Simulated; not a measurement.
# HgS (Fm-3m): a series of runs

One crystal, HgS, is run at these levels: PBE; tasks: single point.

All numbers are computed with an electronic-structure code; they aren't measurements. Logs are shortened: lines on timing, memory, paths and dates and some standing lists are left out, and cuts for length are marked.

## 1. The structure

The structure is cubic, space group Fm-3m (No. 225). The conventional cell has a = 5.582 Å, b = 5.582 Å, c = 5.582 Å, α = 90.00°, β = 90.00°, γ = 90.00°. Hg (site symmetry m-3m) is surrounded by 6 S at 2.79 Å. Around S (site symmetry m-3m) lie 6 Hg at 2.79 Å.

Measurements of this composition are mostly on another form, of space group No. 152.

## 2. Single point, PBE

input.yaml

```yaml
crystal:
  lattice:
    - [0.0, 2.790765, 2.790765]
    - [2.790765, 0.0, 2.790765]
    - [2.790765, 2.790765, 0.0]
  atoms:
    - { symbol: Hg, position: [0.0, 0.0, 0.0] }
    - { symbol: S, position: [0.5, 0.5, 0.5] }
hamiltonian:
  xc: pbe
  pseudopotentials: { kind: paw }
kpoints:
  mp_grid: { grid: [8, 8, 8] }
scf:
  occupations: { method: gaussian, width: 0.012 }
output:
  forces: true
  stress: true
  eigenvalues: true
```

Potentials or basis: built-in PAW.

Started as:

```bash
$ dft run input.yaml --threads 2 --pin off --max-ram 5632MiB --backend cpu --events-out ev --progress --plain --runs-dir out
```

The log of the run:

```text
Warning: RAYON_NUM_THREADS=2 ignored (pool sized by the plan → 2); use --threads N
Engine: dft, aarch64-unknown-linux-gnu
Pseudopotentials: kind: paw
Pseudopotential: Hg, paw, valence charge 20, recommended cutoff 420 eV (normal), Hg.paw
Pseudopotential: S, paw, valence charge 6, recommended cutoff 420 eV (normal), S.paw
Functional definition: PBE
  parameter kappa = 0.804
  parameter beta = 0.06672455060314922
  exchange = pbe_x(kappa = kappa, mu = beta*pi^2/3)
  correlation = pbe_c(beta = beta)
Crystal: 2 atoms, lattice volume = 43.471 Å³
Basis set: ecut = 420 eV, 869 PW (Γ), exchange–correlation on 54×54×54 points (8 copies of the dense FFT grid, shifted against one another)
Bands: 17, of which v1, the nominal top of the filled ones, is band 13 counted from 1 (12 counted from 0)
Symmetry: 48 space group operations
Space group: Fm-3m (ITA 225), of the structure as read, at distance tolerance 3.5e-5 Å
k-points: 29 of 512
Non-local potential: Hg, projectors of the file, l = 0: 3, l = 1: 2, l = 2: 2, l = 3: 1
Non-local potential: S, projectors of the file, l = 0: 2, l = 1: 2, l = 2: 2
PAW form: soft (Blöchl's): semilocal exchange-correlation on the pseudo side does not see the compensation charge
PAW one-centre angular grid: Hg, 590 points (default); XC on 64 Gauss nodes
PAW one-centre angular grid: S, 110 points (default); XC on 64 Gauss nodes
Initial density: superposition of atomic densities (neutral atoms: chi_scale 0, normalization atom), corrected by the library's trained network
Initial wavefunctions: pseudopotential atomic-orbital guess
Functional: x = pbe(κ = 0.804, μ = 0.2195149727645171), c = pbe(β = 0.06672455060314922)
SCF iter   1: F=—  HF=-14715.457984 eV  |F-HF|=—  |Δ(HF+E_count)|=         —  Δρ=1.14e-3  dr2=8.43e-4  ethr=1.77e-3  ⟨swp⟩=5.6  Hψ=2450  notcnv=0
preconditioner: auto → none  [insulator: Δε(μ)=0.071 eV  Ē_g=11.256 eV  σ=0.012 eV  W_gap=0.92  n_scr=14 (ndim 8)  ℏωp=23.9 eV  f_vac=0.009  D(μ)=1.78/eV (n_scr^D=14)  ε∞_Penn≈5.5]
SCF iter   2: F=—  HF=-14715.458773 eV  |F-HF|=—  |Δ(HF+E_count)|=   7.89e-4  Δρ=5.12e-4  dr2=8.36e-5  ethr=3.24e-6  ⟨swp⟩=2.1  Hψ=1100  notcnv=0  defer=2
SCF iter   3: F=—  HF=-14715.458804 eV  |F-HF|=—  |Δ(HF+E_count)|=   3.11e-5  Δρ=2.25e-4  dr2=1.46e-5  ethr=3.21e-7  ⟨swp⟩=2.0  Hψ=724  notcnv=0  defer=2
SCF iter   4: F=—  HF=-14715.458816 eV  |F-HF|=—  |Δ(HF+E_count)|=   1.24e-5  Δρ=1.04e-4  dr2=3.16e-6  ethr=5.61e-8  ⟨swp⟩=2.7  Hψ=749  notcnv=0  defer=2
SCF iter   5: F=—  HF=-14715.458820 eV  |F-HF|=—  |Δ(HF+E_count)|=   3.63e-6  Δρ=2.20e-5  dr2=1.14e-7  ethr=1.21e-8  ⟨swp⟩=2.0  Hψ=753  notcnv=0  defer=2
SCF iter   6: F=-14715.458820 eV  HF=-14715.458820 eV  |F-HF|=4.11e-9  |Δ(HF+E_count)|=   2.67e-7  Δρ=3.39e-6  dr2=4.46e-9  ethr=3.85e-10  ⟨swp⟩=5.1  Hψ=2094  notcnv=0
SCF 1 converged in 6 iterations: F = -14715.458820 eV  dr2 = 4.46e-9
SCF converged after 6 iterations
Free energy (F): -14715.458820 eV
Harris-Foulkes:  -14715.458820 eV  (|F-HF|=4.11e-9)
Internal energy: -14715.458690 eV  (E = F + TS)
E sigma→0 (E₀):  -14715.458755 eV
Entropy (-TS):   -0.000130 eV (-0.065 meV/atom)
Fermi energy:    10.216299 eV
--- Per-component energies (eV) ---
  E_band       = -437.908530
  E_kinetic    = 707.576151
  E_local      = -3043.259440  (includes V_loc(G=0)·N_el)
  E_nonlocal   = 102.495684
  E_hartree    = 1294.429299
  E_xc         = -316.122157
  E_vxc        = -347.919532  (∫ρ·V_xc dr)
  E_paw        = -10544.630175  (= ΣΔE_a)
  E_vpaw       = -445.661723  (= ΣTr[D̂ρ^β])
  E_aug_tail   = 0.000934  (compensation charges beyond the density's cutoff)
  E_ewald      = -2915.948986
  E_smearing   = -0.000130  (= −TS)
  E_closure    = 0.000000  (closes the sum)
  Σ components = -14715.458820   (vs F -14715.458820, Δ=0.00e0)
--- Forces (eV/Å), atoms counted from 1 ---
  atom   1  Hg    -0.00000000     0.00000000    -0.00000000
  atom   2  S      0.00000000     0.00000000     0.00000000
  max |Σ_I F_I| component: 2.83e-30 eV/Å
--- Stress (GPa, compression-positive) ---
       -0.652804      -0.000000      -0.000000
       -0.000000      -0.652804       0.000000
        0.000000       0.000000      -0.652804
  P = ⅓ Tr σ = -0.6528 GPa (-6.528 kbar)
--- Band table (eV; the first three rows and the last of 29) ---
  k-point 0: bands = ["-103.8332", "-52.3021", "-52.3021", "-52.3021", "-2.9007", "4.0872", "4.0872", "4.0872", "4.0916", "4.0916", "9.0114", "9.0114", "9.0114", "9.3713", "19.7906", "19.7906", "19.7906"]
  k-point 1: bands = ["-103.8332", "-52.3023", "-52.3021", "-52.3021", "-2.7693", "3.9952", "3.9952", "4.0486", "4.1328", "4.1328", "7.5465", "9.1985", "9.1985", "10.9032", "18.1744", "19.1407", "19.1407"]
  k-point 2: bands = ["-103.8332", "-52.3029", "-52.3022", "-52.3022", "-2.4169", "3.7840", "3.7840", "3.8662", "4.2444", "4.2444", "6.2557", "9.6543", "9.6543", "12.3938", "16.3266", "17.5524", "17.5524"]
  k-point 28: bands = ["-103.8332", "-52.3032", "-52.3032", "-52.3027", "-1.8386", "3.7167", "4.0272", "4.0272", "4.5141", "4.9012", "6.6758", "7.0332", "7.0332", "12.3983", "16.5623", "17.5989", "17.5989"]
```

Run time: 0.64 s. Hardware: 2 threads of Arm Neoverse V2, shared host; peak memory 0.29 GiB.

Results:

- Free energy: -14715.4588 eV
- Pressure: -0.7 GPa
- Band gap on the k mesh: none (metal or under the smearing width)

Spin-orbit coupling is left out, which matters for the levels of Hg.

## 3. Single point, PBE

Changes to input.yaml since step 2:

```diff
@@ -14,3 +14,3 @@
 scf:
-  occupations: { method: gaussian, width: 0.012 }
+  occupations: { method: gaussian, width: 0.013 }
 output:
```

Potentials or basis: built-in PAW.

Started as:

```bash
$ dft run input.yaml --threads 2 --pin off --max-ram 5632MiB --backend cpu --events-out ev --progress --plain --runs-dir out
```

The log of the run:

```text
Warning: RAYON_NUM_THREADS=2 ignored (pool sized by the plan → 2); use --threads N
[... 9 set-up lines as earlier in the session ...]
Crystal: 2 atoms, lattice volume = 43.471 Å³
Basis set: ecut = 420 eV, 869 PW (Γ), exchange–correlation on 54×54×54 points (8 copies of the dense FFT grid, shifted against one another)
Bands: 17, of which v1, the nominal top of the filled ones, is band 13 counted from 1 (12 counted from 0)
[... 1 set-up line as earlier in the session ...]
[... 30 lines left out ...]
  E_nonlocal   = 102.495660
  E_hartree    = 1294.429168
  E_xc         = -316.122168
  E_vxc        = -347.919546  (∫ρ·V_xc dr)
  E_paw        = -10544.630157  (= ΣΔE_a)
  E_vpaw       = -445.661701  (= ΣTr[D̂ρ^β])
  E_aug_tail   = 0.000934  (compensation charges beyond the density's cutoff)
  E_ewald      = -2915.948986
  E_smearing   = -0.000141  (= −TS)
  E_closure    = -0.000000  (closes the sum)
  Σ components = -14715.458831   (vs F -14715.458831, Δ=0.00e0)
--- Forces (eV/Å), atoms counted from 1 ---
  atom   1  Hg    -0.00000000    -0.00000000     0.00000000
  atom   2  S      0.00000000     0.00000000     0.00000000
  max |Σ_I F_I| component: 5.13e-30 eV/Å
--- Stress (GPa, compression-positive) ---
       -0.652844      -0.000000      -0.000000
        0.000000      -0.652844      -0.000000
       -0.000000       0.000000      -0.652844
  P = ⅓ Tr σ = -0.6528 GPa (-6.528 kbar)
--- Band table (eV; the first three rows and the last of 29) ---
  k-point 0: bands = ["-103.8332", "-52.3021", "-52.3021", "-52.3021", "-2.9007", "4.0871", "4.0871", "4.0871", "4.0916", "4.0916", "9.0114", "9.0114", "9.0114", "9.3713", "19.7906", "19.7906", "19.7906"]
  k-point 1: bands = ["-103.8332", "-52.3023", "-52.3021", "-52.3021", "-2.7693", "3.9952", "3.9952", "4.0486", "4.1328", "4.1328", "7.5465", "9.1985", "9.1985", "10.9032", "18.1744", "19.1407", "19.1407"]
  k-point 2: bands = ["-103.8332", "-52.3029", "-52.3022", "-52.3022", "-2.4169", "3.7840", "3.7840", "3.8662", "4.2444", "4.2444", "6.2557", "9.6543", "9.6543", "12.3938", "16.3266", "17.5524", "17.5524"]
  k-point 28: bands = ["-103.8332", "-52.3032", "-52.3032", "-52.3028", "-1.8386", "3.7167", "4.0272", "4.0272", "4.5141", "4.9012", "6.6758", "7.0332", "7.0332", "12.3983", "16.5623", "17.5989", "17.5989"]
```

Run time: 0.7 s. Hardware: 2 threads of Arm Neoverse V2, shared host; peak memory 0.29 GiB.

What came out:

* Free energy: -14715.4588 eV
* Pressure: -0.7 GPa
* Band gap on the k mesh: none (metal or under the smearing width)

Levels at points of the mesh, in eV from the Fermi level:
```csv
k point,band 10,band 11,band 12,band 13,band 14,band 15,band 16,band 17
"(0.00, 0.00, 0.00)",-6.13,-1.21,-1.21,-1.21,-0.85,9.57,9.57,9.57
"(0.00, 0.00, -0.50)",-5.81,-4.79,0.14,0.14,3.21,4.75,5.63,5.63
"(0.00, -0.50, -0.50)",-5.13,-4.28,-2.42,-2.42,-1.59,6.73,8.99,10.55
```

The run has no spin-orbit coupling, so splittings on Hg are missing.

## 4. Single point, PBE

Changes to input.yaml since step 3:

```diff
@@ -14,3 +14,3 @@
 scf:
-  occupations: { method: gaussian, width: 0.013 }
+  occupations: { method: gaussian, width: 0.014 }
 output:
```

Potentials or basis: built-in PAW.

Started as:

```bash
$ dft run input.yaml --threads 2 --pin off --max-ram 5632MiB --backend cpu --events-out ev --progress --plain --runs-dir out
```

The log of the run:

```text
Warning: RAYON_NUM_THREADS=2 ignored (pool sized by the plan → 2); use --threads N
[... 9 set-up lines as earlier in the session ...]
Crystal: 2 atoms, lattice volume = 43.471 Å³
Basis set: ecut = 420 eV, 869 PW (Γ), exchange–correlation on 54×54×54 points (8 copies of the dense FFT grid, shifted against one another)
Bands: 17, of which v1, the nominal top of the filled ones, is band 13 counted from 1 (12 counted from 0)
[... 2 set-up lines as earlier in the session ...]
k-points: 29 of 512
[... 8 set-up lines as earlier in the session ...]
SCF iter   1: F=—  HF=-14715.458006 eV  |F-HF|=—  |Δ(HF+E_count)|=         —  Δρ=1.14e-3  dr2=8.42e-4  ethr=1.77e-3  ⟨swp⟩=5.6  Hψ=2450  notcnv=0
preconditioner: auto → none  [insulator: Δε(μ)=0.071 eV  Ē_g=11.256 eV  σ=0.014 eV  W_gap=0.93  n_scr=14 (ndim 8)  ℏωp=23.9 eV  f_vac=0.009  D(μ)=1.54/eV (n_scr^D=14)  ε∞_Penn≈5.5]
SCF iter   2: F=—  HF=-14715.458794 eV  |F-HF|=—  |Δ(HF+E_count)|=   7.89e-4  Δρ=5.12e-4  dr2=8.35e-5  ethr=3.24e-6  ⟨swp⟩=2.1  Hψ=1100  notcnv=0  defer=1
SCF iter   3: F=—  HF=-14715.458826 eV  |F-HF|=—  |Δ(HF+E_count)|=   3.12e-5  Δρ=2.25e-4  dr2=1.46e-5  ethr=3.21e-7  ⟨swp⟩=2.0  Hψ=724  notcnv=0  defer=1
SCF iter   4: F=—  HF=-14715.458838 eV  |F-HF|=—  |Δ(HF+E_count)|=   1.24e-5  Δρ=1.04e-4  dr2=3.16e-6  ethr=5.61e-8  ⟨swp⟩=2.7  Hψ=749  notcnv=0  defer=1
SCF iter   5: F=—  HF=-14715.458842 eV  |F-HF|=—  |Δ(HF+E_count)|=   3.63e-6  Δρ=2.20e-5  dr2=1.14e-7  ethr=1.21e-8  ⟨swp⟩=2.0  Hψ=753  notcnv=0  defer=1
SCF iter   6: F=-14715.458842 eV  HF=-14715.458842 eV  |F-HF|=4.11e-9  |Δ(HF+E_count)|=   2.67e-7  Δρ=3.38e-6  dr2=4.45e-9  ethr=3.85e-10  ⟨swp⟩=5.1  Hψ=2094  notcnv=0
SCF 1 converged in 6 iterations: F = -14715.458842 eV  dr2 = 4.45e-9
SCF converged after 6 iterations
Free energy (F): -14715.458842 eV
Harris-Foulkes:  -14715.458842 eV  (|F-HF|=4.11e-9)
Internal energy: -14715.458689 eV  (E = F + TS)
E sigma→0 (E₀):  -14715.458766 eV
Entropy (-TS):   -0.000152 eV (-0.076 meV/atom)
Fermi energy:    10.218493 eV
--- Per-component energies (eV) ---
  E_band       = -437.908770
  E_kinetic    = 707.576153
  E_local      = -3043.259160  (includes V_loc(G=0)·N_el)
  E_nonlocal   = 102.495639
  E_hartree    = 1294.429050
  E_xc         = -316.122178
  E_vxc        = -347.919558  (∫ρ·V_xc dr)
  E_paw        = -10544.630141  (= ΣΔE_a)
  E_vpaw       = -445.661679  (= ΣTr[D̂ρ^β])
  E_aug_tail   = 0.000934  (compensation charges beyond the density's cutoff)
  E_ewald      = -2915.948986
  E_smearing   = -0.000152  (= −TS)
  E_closure    = 0.000000  (closes the sum)
  Σ components = -14715.458842   (vs F -14715.458842, Δ=0.00e0)
--- Forces (eV/Å), atoms counted from 1 ---
  atom   1  Hg    -0.00000000     0.00000000     0.00000000
  atom   2  S      0.00000000    -0.00000000    -0.00000000
  max |Σ_I F_I| component: 3.68e-30 eV/Å
--- Stress (GPa, compression-positive) ---
       -0.652880       0.000000      -0.000000
        0.000000      -0.652880      -0.000000
       -0.000000       0.000000      -0.652880
  P = ⅓ Tr σ = -0.6529 GPa (-6.529 kbar)
--- Band table (eV; the first three rows and the last of 29) ---
  k-point 0: bands = ["-103.8333", "-52.3021", "-52.3021", "-52.3021", "-2.9007", "4.0871", "4.0871", "4.0871", "4.0916", "4.0916", "9.0114", "9.0114", "9.0114", "9.3713", "19.7906", "19.7906", "19.7906"]
  k-point 1: bands = ["-103.8333", "-52.3023", "-52.3021", "-52.3021", "-2.7693", "3.9952", "3.9952", "4.0486", "4.1328", "4.1328", "7.5465", "9.1985", "9.1985", "10.9032", "18.1744", "19.1407", "19.1407"]
  k-point 2: bands = ["-103.8333", "-52.3029", "-52.3022", "-52.3022", "-2.4169", "3.7840", "3.7840", "3.8662", "4.2444", "4.2444", "6.2557", "9.6543", "9.6543", "12.3938", "16.3266", "17.5524", "17.5524"]
  k-point 28: bands = ["-103.8332", "-52.3032", "-52.3032", "-52.3028", "-1.8386", "3.7167", "4.0272", "4.0272", "4.5141", "4.9012", "6.6758", "7.0332", "7.0332", "12.3984", "16.5623", "17.5989", "17.5989"]
```

Run time: 0.69 s. Hardware: 2 threads of Arm Neoverse V2, shared host; peak memory 0.28 GiB.

Results:

```yaml
Free_energy: -14715.4588 eV
Pressure: -0.7 GPa
Band_gap_on_the_k_mesh: none (metal or under the smearing width)
```

Levels at points of the mesh, in eV from the Fermi level:
```
             k point  band 11  band 12  band 13  band 14  band 15  band 16
  (0.00, 0.00, 0.00)    -1.21    -1.21    -1.21    -0.85     9.57     9.57
 (0.00, 0.00, -0.50)    -4.79     0.14     0.14     3.21     4.75     5.63
(0.00, -0.50, -0.50)    -4.28    -2.42    -2.42    -1.59     6.73     8.99
```

Spin-orbit coupling is left out, which matters for the levels of Hg.

## 5. Single point, PBE

Changes to input.yaml since step 4:

```diff
@@ -14,3 +14,3 @@
 scf:
-  occupations: { method: gaussian, width: 0.014 }
+  occupations: { method: gaussian, width: 0.015 }
 output:
```

Started as:

```bash
$ dft run input.yaml --threads 2 --pin off --max-ram 5632MiB --backend cpu --events-out ev --progress --plain --runs-dir out
```

Wall time 0.67 s (2 threads of Arm Neoverse V2, shared host); peak memory 0.29 GiB.

The run converged. Its results:

| Item | Value |
| --- | --- |
| Free energy | -14715.4589 eV |
| Pressure | -0.7 GPa |
| Band gap on the k mesh | none (metal or under the smearing width) |

Levels at points of the mesh, in eV from the Fermi level:
```tsv
k point	band 10	band 11	band 12	band 13	band 14	band 15	band 16	band 17
(0.00, 0.00, 0.00)	-6.13	-1.21	-1.21	-1.21	-0.85	9.57	9.57	9.57
(0.00, 0.00, -0.50)	-5.81	-4.79	0.14	0.14	3.21	4.75	5.63	5.63
(0.00, -0.50, -0.50)	-5.14	-4.28	-2.42	-2.42	-1.59	6.73	8.99	10.55
```

## 6. Single point, PBE

Changes to input.yaml since step 5:

```diff
@@ -14,3 +14,3 @@
 scf:
-  occupations: { method: gaussian, width: 0.015 }
+  occupations: { method: gaussian, width: 0.016 }
 output:
@@ -19 +19,5 @@
   eigenvalues: true
+  write_density: true
+  write_potential: true
+  elf: true
+  volumetric_format: npy
```

Potentials or basis: built-in PAW.

Started as:

```bash
$ dft run input.yaml --threads 2 --pin off --max-ram 5632MiB --backend cpu --events-out ev --progress --plain --runs-dir out
```

It took 0.86 s on 2 threads of Arm Neoverse V2, shared host; peak memory 0.29 GiB.

It converged, with:

| Quantity | Value |
| --- | --- |
| Free energy | -14715.4589 eV |
| Pressure | -0.7 GPa |
| Band gap on the k mesh | none (metal or under the smearing width) |

Levels at points of the mesh, in eV from the Fermi level:
```tsv
k point	band 11	band 12	band 13	band 14	band 15	band 16
(0.00, 0.00, 0.00)	-1.21	-1.21	-1.21	-0.85	9.57	9.57
(0.00, 0.00, -0.50)	-4.79	0.14	0.14	3.21	4.75	5.63
(0.00, -0.50, -0.50)	-4.28	-2.42	-2.42	-1.59	6.72	8.99
```

## 7. Overview

```csv
smearing,gap on the mesh (eV),pressure (GPa)
gaussian 0.012 eV,none,-0.7
gaussian 0.013 eV,none,-0.7
gaussian 0.014 eV,none,-0.7
gaussian 0.015 eV,none,-0.7
gaussian 0.016 eV,none,-0.7
```

Alike in all rows: task single point; level PBE; potentials or basis built-in PAW; no spin polarisation; cell as given; k mesh 8 × 8 × 8; cutoff (eV) 420.

Every run on the cell as given and a fine mesh finds a metal.

Total energies depend on the potentials used, so only differences within one code and one set of settings carry meaning.
